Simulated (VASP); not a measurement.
# Al3Au (I4/mmm) in VASP: notebook, part 2 of 3

VASP 6.6.1. The steps go on from the part before.

## (3) Single point, PBE (atoms moved at random, drawn with an rms of 0.05 Å)

INCAR reads:

```
  PREC = Accurate
  ENCUT = 520
  EDIFF = 1E-7
  ISMEAR = -1
  SIGMA = 0.05
  LREAL = False
  LASPH = True
  NELM = 60
  ALGO = Normal
  ISIF = 2
  LWAVE = False
  LCHARG = False
  GGA = PE
  NBANDS = 18
```

KPOINTS reads:

```
regular mesh
0
Gamma
  9 9 9
```

POSCAR reads:

```
Al3Au
1.0
   -2.0253330000      2.0253330000      4.0566000000
    2.0253330000     -2.0253330000      4.0566000000
    2.0253330000      2.0253330000     -4.0566000000
Au Al
1 3
Direct
    0.0070780000     -0.0048260000      0.0021410000
    0.5089980000      0.5075990000     -0.0002510000
    0.2526120000      0.7598880000      0.4943870000
    0.7382920000      0.2419320000      0.4866300000
```

Potentials or basis: VASP PAW PBE potentials, release 64 (Au, Al).

Launch:

```sh
cat potpaw_PBE.64/Au/POTCAR potpaw_PBE.64/Al/POTCAR > POTCAR
mpirun -np 1 vasp_std > vasp.out
```

OUTCAR:

```text
PREC = Accurate
   ENCUT = 520
   EDIFF = 1E-7
   ISMEAR = -1
   LREAL = False
   LASPH = True
   NELM = 60
   ISIF = 2
   GGA = PE

 ion  position               nearest neighbor table
   1  0.007  0.995  0.002-   3 2.78   4 2.80   2 2.83   3 2.85   2 2.86   2 2.87   4 2.89   4 2.89
                             4 2.89   2 2.90   3 2.90   3 2.94
   2  0.509  0.508  1.000-   4 2.79   4 2.81   1 2.83   3 2.85   3 2.86   1 2.86   3 2.87   1 2.87
                             3 2.89   1 2.90   4 2.91   4 2.96
   3  0.253  0.760  0.494-   1 2.78   4 2.84   2 2.85   1 2.85   4 2.86   2 2.86   2 2.87   4 2.88
                             4 2.89   2 2.89   1 2.90   1 2.94
   4  0.738  0.242  0.487-   2 2.79   1 2.80   2 2.81   3 2.84   3 2.86   3 2.88   1 2.89   1 2.89
                             3 2.89   1 2.89   2 2.91   2 2.96

  LATTYP: Found a body centered tetragonal cell.
 ALAT       =     4.0506660000
 C/A-ratio  =     2.0029298886

  Lattice vectors:

 A1 = (  -2.0253330000,   2.0253330000,   4.0566000000)
 A2 = (   2.0253330000,  -2.0253330000,   4.0566000000)
 A3 = (   2.0253330000,   2.0253330000,  -4.0566000000)

Analysis of symmetry for initial positions (statically):
=====================================================================
[... 174 lines left out ...]

  energy without entropy =      -14.92359164  energy(sigma->0) =      -14.92924684

 E-fermi :   8.7897     XC(G=0): -10.8399

 val. band max:        8.7887469238   @ k =  -0.0000  -0.3333  -0.1111
 cond. band min:       8.7936625414   @ k =   0.2222   0.4444   0.2222
 fundamental gap:      0.0049156176
 Fermi energy:         8.7896577641

 k-point     1 :       0.0000    0.0000    0.0000
  band No.  band energies     occupation
      1      -2.4336      2.00000
      2       2.7116      2.00000
      3       2.8194      2.00000
      4       2.9525      2.00000
      5       3.0476      2.00000
      6       3.5029      2.00000
[... 481 lines left out ...]
      5       3.1397      2.00000
      6       3.2969      2.00000
[... 10 lines left out ...]
     17      15.1914      0.00000
     18      15.9144      0.00000

 [... further k-points ...]
[... 5 lines left out ...]
  --------------------------------------------------------------------------------------
  -------------------------------------------------------------------------------------
  Total        0.3444854      0.1306273      0.1197089     -0.0003861      0.0061559      0.0138380
  in kB        8.2921358      3.1443401      2.8815231     -0.0092934      0.1481791      0.3330967
  external PRESSURE =       4.7726663 kB  Pullay stress =       0.0000000 kB

 VOLUME and BASIS-vectors are now :
 -----------------------------------------------------------------------------
  energy-cutoff  :      520.00
  volume of cell :       66.56
      direct lattice vectors                 reciprocal lattice vectors
    -2.025333000  2.025333000  4.056600000     0.000000000  0.246872983  0.123255929
     2.025333000 -2.025333000  4.056600000     0.246872983  0.000000000  0.123255929
     2.025333000  2.025333000 -4.056600000     0.246872983  0.246872983  0.000000000

 POSITION                                       TOTAL-FORCE (eV/Angst)
 -----------------------------------------------------------------------------------
      2.00556     -1.99689      4.05705         0.023393     -0.064635      0.058376
      2.02199      2.02766      0.06835        -0.049225     -0.003820     -0.228349
      2.02870     -0.02610      2.10178        -0.061985      0.017441     -0.093839
     -0.01971      1.99088      2.00231         0.087818      0.051015      0.263812
 -----------------------------------------------------------------------------------
    total drift:                               -0.000022     -0.000005     -0.000047

  FREE ENERGIE OF THE ION-ELECTRON SYSTEM (eV)
  ---------------------------------------------------
  free  energy   TOTEN  =       -14.9349020460 eV

  energy  without entropy=      -14.9235916350  energy(sigma->0) =      -14.92924684
```

OSZICAR:

```text
N       E                     dE             d eps       ncg     rms          rms(c)
DAV:   1     0.588013688699E+02    0.58801E+02   -0.83631E+03 13244   0.949E+02
DAV:   2    -0.141658698982E+02   -0.72967E+02   -0.68362E+02 15418   0.166E+02
DAV:   3    -0.163109525155E+02   -0.21451E+01   -0.21173E+01 16530   0.257E+01
DAV:   4    -0.163255660924E+02   -0.14614E-01   -0.14605E-01 15442   0.247E+00
DAV:   5    -0.163257323865E+02   -0.16629E-03   -0.16629E-03 15744   0.281E-01    0.934E+00
DAV:   6    -0.151050706091E+02    0.12207E+01   -0.72557E+00 13786   0.251E+01    0.827E+00
DAV:   7    -0.149675219620E+02    0.13755E+00   -0.50687E-01 13748   0.748E+00    0.362E+00
DAV:   8    -0.149401513162E+02    0.27371E-01   -0.65933E-02 14394   0.182E+00    0.569E-01
DAV:   9    -0.149348966570E+02    0.52547E-02   -0.14185E-02 14332   0.124E+00    0.125E-01
DAV:  10    -0.149349042927E+02   -0.76357E-05   -0.53497E-04 15158   0.182E-01    0.553E-02
DAV:  11    -0.149349031064E+02    0.11863E-05   -0.93732E-06 15348   0.221E-02    0.204E-02
DAV:  12    -0.149349023318E+02    0.77458E-06   -0.25094E-06 15532   0.123E-02    0.537E-03
DAV:  13    -0.149349021630E+02    0.16884E-06   -0.40662E-07 14032   0.652E-03    0.220E-03
DAV:  14    -0.149349020602E+02    0.10275E-06   -0.12157E-07  7532   0.303E-03    0.563E-04
DAV:  15    -0.149349020460E+02    0.14255E-07   -0.10619E-08  7422   0.719E-04
   1 F= -.14934902E+02 E0= -.14929247E+02  d E =-.113104E-01
```

It took 7.7 min on 1 thread of Intel Xeon Platinum 8488C (Sapphire Rapids), shared host; peak memory 0.54 GiB.

What came out:

```
Free energy            : -14.9349 eV
Pressure               : 0.5 GPa
Largest force          : 0.283 eV/Å
Band gap on the k mesh : none (metal or under the smearing width)
```

Forces on the atoms (eV/Å):
```
Au   0.023 -0.065  0.058
Al  -0.049 -0.004 -0.228
Al  -0.062  0.017 -0.094
Al   0.088  0.051  0.264
```

## (4) Equation of state, PBE, 15.64 Å³/atom (volume scaled by 0.94)

INCAR reads:

```
ALGO = Normal
EDIFF = 1E-7
ENCUT = 520
GGA = PE
ISIF = 2
ISMEAR = -1
LASPH = True
LCHARG = False
LREAL = False
LWAVE = False
NBANDS = 18
NELM = 80
PREC = Accurate
SIGMA = 0.05
```

KPOINTS reads:

```
k-points
0
Gamma
  9 9 9
```

POSCAR reads:

```
Al3Au
1.0
   -1.9839880723      1.9839880723      3.9737890086
    1.9839880723     -1.9839880723      3.9737890086
    1.9839880723      1.9839880723     -3.9737890086
Au Al
1 3
Direct
    0.0000000000      0.0000000000      0.0000000000
    0.5000000000      0.5000000000      0.0000000000
    0.2500000000      0.7500000000      0.5000000000
    0.7500000000      0.2500000000      0.5000000000
```

Potentials or basis: VASP PAW PBE potentials, release 64 (Au, Al).

Launch:

```sh
cat potpaw_PBE.64/Au/POTCAR potpaw_PBE.64/Al/POTCAR > POTCAR
mpirun -np 1 vasp_std > vasp.out
```

OUTCAR:

```text
EDIFF = 1E-7
   ENCUT = 520
   GGA = PE
   ISIF = 2
   ISMEAR = -1
   LASPH = True
   LREAL = False
   NELM = 80
   PREC = Accurate

 Found     75 irreducible k-points:

 Following reciprocal coordinates:
            Coordinates               Weight
  0.000000  0.000000  0.000000      1.000000
  0.111111 -0.000000  0.000000      8.000000
  0.222222  0.000000  0.000000      8.000000
  0.333333  0.000000 -0.000000      8.000000
  0.444444  0.000000  0.000000      8.000000
  0.111111  0.111111  0.000000      8.000000
   k-points           NKPTS =     75   k-points in BZ     NKDIM =     75   number of bands    NBANDS=     18
   number of dos      NEDOS =    301   number of ions     NIONS =      4
   total plane-waves  NPLWV =  46656
   dimension x,y,z NGX =    36 NGY =   36 NGZ =   36
   dimension x,y,z NGXF=    72 NGYF=   72 NGZF=   72
   ions per type =               1   3
   NGX,Y,Z   is equivalent  to a cutoff of  12.30, 12.30, 12.30 a.u.
   NGXF,Y,Z  is equivalent  to a cutoff of  24.61, 24.61, 24.61 a.u.
 SYSTEM =  unknown system
   PREC   = accura    normal or accurate (medium, high low for compatibility)
   ISTART =      0    job   : 0-new  1-cont  2-samecut
   ICHARG =      2    charge: 1-file 2-atom 10-const
   ISPIN  =      1    spin polarized calculation?
   LNONCOLLINEAR =      F non collinear calculations
   LSORBIT =      F    spin-orbit coupling
   LASPH  =      T    aspherical Exc in radial PAW
   ENCUT  =  520.0 eV  38.22 Ry    6.18 a.u.   9.04  9.04  9.04*2*pi/ulx,y,z
   NELM   =     80;   NELMIN=  2; NELMDL= -5     # of ELM steps
   EDIFF  = 0.1E-06   stopping-criterion for ELM
   LREAL  =      F    real-space projection
   EDIFFG = 0.1E-05   stopping-criterion for IOM
   NSW    =      0    number of steps for IOM
   IBRION =     -1    ionic relax: 0-MD 1-quasi-New 2-CG
   NFREE  =      0    steps in history (QN), initial steepest desc. (CG)
   ISIF   =      2    stress and relaxation
   ISYM   =      2    0-nonsym 1-usesym 2-fastsym
   POTIM  = 0.5000    time-step for ionic-motion
   TEBEG  =    0.0;   TEEND  =   0.0 temperature during run
   PSTRESS=    0.0 pullay stress
   NELECT =      20.0000    total number of electrons
   NUPDOWN=      -1.0000    fix difference up-down
   EMIN   =  10.00;   EMAX   =-10.00  energy-range for DOS
   EFERMI =   0.00;   METHOD = LEGACY
   ISMEAR =    -1;   SIGMA  =   0.05  broadening in eV -4-tet -1-fermi 0-gaus
   EFERMI_NEDOS =   21; number of points for ismear=-14 and -15
   IALGO  =     38    algorithm
   IMIX   =      4    mixing-type and parameters
     AMIX     =   0.40;   BMIX     =  1.00
     AMIX_MAG =   1.60;   BMIX_MAG =  1.00
  volume/ion in A,a.u.               =      15.64       105.56
  Fermi-wavevector in a.u.,A,eV,Ry     =   1.119362  2.115287 17.047707  1.252971
  Thomas-Fermi vector in A             =   2.256000
   LORBIT       =      0    0 simple, 1 ext, 2 COOP (PROOUT), +10 PAW based schemes
   GGA     = PE    functional components
   LHFCALC =     F    Hartree Fock is set to
   AEXX    =    0.0000 exact exchange contribution
   IVDW    =     0    specifies the selected vdW correction
   LEPSILON=     F    determine dielectric tensor
   LRPA    =     F    only Hartree local field effects (RPA)
 non-spin polarized calculation
  energy-cutoff  :      520.00
  volume of cell :       62.57
 maximum number of plane-waves:      1726
   NGX = 19   NGY = 19   NGZ = 19

 number of electron      20.0000000 magnetization

 Free energy of the ion-electron system (eV)
  ---------------------------------------------------
  ext. energy  EPLUGINS =         0.00000000
  ---------------------------------------------------
  free energy    TOTEN  =       -14.86461757 eV

  energy without entropy =      -14.85462259  energy(sigma->0) =      -14.85962008

 E-fermi :   9.5799     XC(G=0): -11.1068

 val. band max:        9.5764627212   @ k =  -0.1111  -0.3333   0.1111
 cond. band min:       9.5982283293   @ k =  -0.4444   0.1111   0.0000
 fundamental gap:      0.0217656081
 Fermi energy:         9.5798573963

 k-point     1 :       0.0000    0.0000    0.0000
  band No.  band energies     occupation
      1      -2.1569      2.00000
      2       3.1349      2.00000
      3       3.2270      2.00000
      4       3.4446      2.00000
      5       3.4446      2.00000
      6       3.9900      2.00000
[... 10 lines left out ...]
     17      16.1259      0.00000
     18      16.1259      0.00000

 k-point     2 :       0.1111   -0.0000    0.0000
  band No.  band energies     occupation
      1      -2.0011      2.00000
      2       3.1444      2.00000
      3       3.1963      2.00000
      4       3.3628      2.00000
      5       3.4814      2.00000
      6       3.9258      2.00000
[... 10 lines left out ...]
     17      14.8132      0.00000
     18      15.6844      0.00000
[... 64 lines left out ...]
 k-point     6 :       0.1111    0.1111    0.0000
  band No.  band energies     occupation
      1      -1.7846      2.00000
      2       3.0815      2.00000
      3       3.1239      2.00000
      4       3.3817      2.00000
      5       3.5090      2.00000
      6       3.8587      2.00000
[... 10 lines left out ...]
     17      14.4201      0.00000
     18      16.8100      0.00000

 [... further k-points ...]
[... 5 lines left out ...]
  --------------------------------------------------------------------------------------
  -------------------------------------------------------------------------------------
  Total        2.8394251      2.8394251      2.6384009      0.0000000      0.0000000     -0.0000000
  in kB       72.7106608     72.7106608     67.5629269      0.0000000      0.0000000     -0.0000000
  external PRESSURE =      70.9947495 kB  Pullay stress =       0.0000000 kB

 VOLUME and BASIS-vectors are now :
 -----------------------------------------------------------------------------
  energy-cutoff  :      520.00
  volume of cell :       62.57
      direct lattice vectors                 reciprocal lattice vectors
    -1.983988072  1.983988072  3.973789009     0.000000000  0.252017644  0.125824496
     1.983988072 -1.983988072  3.973789009     0.252017644  0.000000000  0.125824496
     1.983988072  1.983988072 -3.973789009     0.252017644  0.252017644  0.000000000

 POSITION                                       TOTAL-FORCE (eV/Angst)
 -----------------------------------------------------------------------------------
      0.00000      0.00000      0.00000         0.000000      0.000000      0.000000
      0.00000      0.00000      3.97379         0.000000      0.000000      0.000000
      1.98399     -0.00000      1.98689        -0.000000      0.000000      0.000000
     -0.00000      1.98399      1.98689         0.000000     -0.000000     -0.000000
 -----------------------------------------------------------------------------------
    total drift:                               -0.000000      0.000000      0.000000

  FREE ENERGIE OF THE ION-ELECTRON SYSTEM (eV)
  ---------------------------------------------------
  free  energy   TOTEN  =       -14.8646175713 eV

  energy  without entropy=      -14.8546225880  energy(sigma->0) =      -14.85962008
```

stdout:

```text
POSCAR found type information on POSCAR AuAl
 POSCAR found :  2 types and       4 ions
 scaLAPACK will be used
 LDA part: xc-table for (Slater+PW92), standard interpolation
 POSCAR, INCAR and KPOINTS ok, starting setup
 FFT: planning ... GRIDC
 FFT: planning ... GRID_SOFT
 FFT: planning ... GRID
 WAVECAR not read
 entering main loop
```

Run time: 65 s. Hardware: 1 thread of Intel Xeon Platinum 8488C (Sapphire Rapids), shared host; peak memory 0.25 GiB.

Results:

* Free energy: -14.8646 eV
* Pressure: 7.1 GPa
* Band gap on the k mesh: none (metal or under the smearing width)

## (5) Equation of state, PBE, 15.97 Å³/atom (volume scaled by 0.96)

INCAR reads:

```
SYSTEM = Al3Au
PREC = Accurate
ENCUT = 520
EDIFF = 1E-7
ISMEAR = -1
SIGMA = 0.05
LREAL = .False.
LASPH = .True.
NELM = 100
ALGO = Normal
ISIF = 2
LWAVE = .False.
LCHARG = .False.
GGA = PE
NBANDS = 18
```

KPOINTS reads:

```
regular mesh
0
Gamma
  9 9 9
  0 0 0
```

POSCAR reads:

```
Al3Au
1.0
   -1.9979602797      1.9979602797      4.0017743603
    1.9979602797     -1.9979602797      4.0017743603
    1.9979602797      1.9979602797     -4.0017743603
Au Al
1 3
Direct
    0.0000000000      0.0000000000      0.0000000000
    0.5000000000      0.5000000000      0.0000000000
    0.2500000000      0.7500000000      0.5000000000
    0.7500000000      0.2500000000      0.5000000000
```

Launch:

```sh
cat potpaw_PBE.64/Au/POTCAR potpaw_PBE.64/Al/POTCAR > POTCAR
mpirun -np 1 vasp_std > vasp.out
```

Run time: 58 s. Hardware: 1 thread of Intel Xeon Platinum 8488C (Sapphire Rapids), shared host; peak memory 0.25 GiB.

It converged, with:

```yaml
Free_energy: -14.9131 eV
Pressure: 4.6 GPa
Band_gap_on_the_k_mesh: none (metal or under the smearing width)
```

## (6) Equation of state, PBE, 16.31 Å³/atom (volume scaled by 0.98)

INCAR reads:

```
ALGO = Normal
EDIFF = 1E-7
ENCUT = 520
GGA = PE
ISIF = 2
ISMEAR = -1
LASPH = T
LCHARG = F
LREAL = F
LWAVE = F
NBANDS = 18
NELM = 80
PREC = Accurate
SIGMA = 0.05
```

KPOINTS reads:

```
k-points
0
Gamma
  9 9 9
```

POSCAR reads:

```
Al3Au
1.0
   -2.0117397515      2.0117397515      4.0293736763
    2.0117397515     -2.0117397515      4.0293736763
    2.0117397515      2.0117397515     -4.0293736763
Au Al
1 3
Direct
    0.0000000000      0.0000000000      0.0000000000
    0.5000000000      0.5000000000      0.0000000000
    0.2500000000      0.7500000000      0.5000000000
    0.7500000000      0.2500000000      0.5000000000
```

Potentials or basis: VASP PAW PBE potentials, release 64 (Au, Al).

Launch:

```sh
cat potpaw_PBE.64/Au/POTCAR potpaw_PBE.64/Al/POTCAR > POTCAR
mpirun -np 1 vasp_std > vasp.out
```

Wall time 82 s (1 thread of Intel Xeon Platinum 8488C (Sapphire Rapids), shared host); peak memory 0.28 GiB.

The run converged. Its results:

```
Free energy            : -14.9417 eV
Pressure               : 2.3 GPa
Band gap on the k mesh : none (metal or under the smearing width)
```

## (7) Equation of state, PBE, 16.97 Å³/atom (volume scaled by 1.02)

INCAR reads:

```
SYSTEM = Al3Au
PREC = Accurate
ENCUT = 520
EDIFF = 1E-7
ISMEAR = -1
SIGMA = 0.05
LREAL = .FALSE.
LASPH = .TRUE.
NELM = 80
ALGO = Normal
ISIF = 2
LWAVE = .FALSE.
LCHARG = .FALSE.
GGA = PE
NBANDS = 18
```

KPOINTS reads:

```
regular mesh
0
G
  9 9 9
  0 0 0
```

POSCAR reads:

```
Al3Au
1.0
   -2.0387461922      2.0387461922      4.0834656836
    2.0387461922     -2.0387461922      4.0834656836
    2.0387461922      2.0387461922     -4.0834656836
Au Al
1 3
Direct
    0.0000000000      0.0000000000      0.0000000000
    0.5000000000      0.5000000000      0.0000000000
    0.2500000000      0.7500000000      0.5000000000
    0.7500000000      0.2500000000      0.5000000000
```

Launch:

```sh
cat potpaw_PBE.64/Au/POTCAR potpaw_PBE.64/Al/POTCAR > POTCAR
mpirun -np 1 vasp_std > vasp.out
```

Run time: 77 s. Hardware: 1 thread of Intel Xeon Platinum 8488C (Sapphire Rapids), shared host; peak memory 0.28 GiB.

The run converged. Its results:

| Quantity | Value |
| --- | --- |
| Free energy | -14.9473 eV |
| Pressure | -1.5 GPa |
| Band gap on the k mesh | none (metal or under the smearing width) |

## (8) Equation of state, PBE, 17.31 Å³/atom (volume scaled by 1.04)

INCAR reads:

```
SYSTEM = Al3Au
PREC = Accurate ; ENCUT = 520
EDIFF = 1E-7 ; ISMEAR = -1
SIGMA = 0.05 ; LREAL = .FALSE.
LASPH = .TRUE. ; NELM = 60
ALGO = Normal ; ISIF = 2
LWAVE = .FALSE. ; LCHARG = .FALSE.
GGA = PE ; NBANDS = 18
```

KPOINTS is that of step 7.

POSCAR reads:

```
Al3Au
1.0
   -2.0519851748      2.0519851748      4.1099824375
    2.0519851748     -2.0519851748      4.1099824375
    2.0519851748      2.0519851748     -4.1099824375
Au Al
1 3
Direct
    0.0000000000      0.0000000000      0.0000000000
    0.5000000000      0.5000000000      0.0000000000
    0.2500000000      0.7500000000      0.5000000000
    0.7500000000      0.2500000000      0.5000000000
```

Launch:

```sh
cat potpaw_PBE.64/Au/POTCAR potpaw_PBE.64/Al/POTCAR > POTCAR
mpirun -np 1 vasp_std > vasp.out
```

Run time: 82 s. Hardware: 1 thread of Intel Xeon Platinum 8488C (Sapphire Rapids), shared host; peak memory 0.29 GiB.

It converged, with:

| Property | Result |
| --- | --- |
| Free energy | -14.9281 eV |
| Pressure | -3.1 GPa |
| Band gap on the k mesh | none (metal or under the smearing width) |

## (9) Equation of state, PBE, 17.64 Å³/atom (volume scaled by 1.06)

INCAR reads:

```
  PREC = Accurate
  ENCUT = 520
  EDIFF = 1E-7
  ISMEAR = -1
  SIGMA = 0.05
  LREAL = False
  LASPH = True
  NELM = 60
  ALGO = Normal
  ISIF = 2
  LWAVE = False
  LCHARG = False
  GGA = PE
  NBANDS = 18
```

KPOINTS reads:

```
regular mesh
0
Gamma
  9 9 9
```

POSCAR reads:

```
Al3Au
1.0
   -2.0650554965      2.0650554965      4.1361613754
    2.0650554965     -2.0650554965      4.1361613754
    2.0650554965      2.0650554965     -4.1361613754
Au Al
1 3
Direct
    0.0000000000      0.0000000000      0.0000000000
    0.5000000000      0.5000000000      0.0000000000
    0.2500000000      0.7500000000      0.5000000000
    0.7500000000      0.2500000000      0.5000000000
```

Potentials or basis: VASP PAW PBE potentials, release 64 (Au, Al).

Launch:

```sh
cat potpaw_PBE.64/Au/POTCAR potpaw_PBE.64/Al/POTCAR > POTCAR
mpirun -np 1 vasp_std > vasp.out
```

Run time: 81 s. Hardware: 1 thread of Intel Xeon Platinum 8488C (Sapphire Rapids), shared host; peak memory 0.28 GiB.

The run converged. Its results:

| Item | Value |
| --- | --- |
| Free energy | -14.8963 eV |
| Pressure | -4.6 GPa |
| Band gap on the k mesh | none (metal or under the smearing width) |

(Continued in part 3 of 3.)
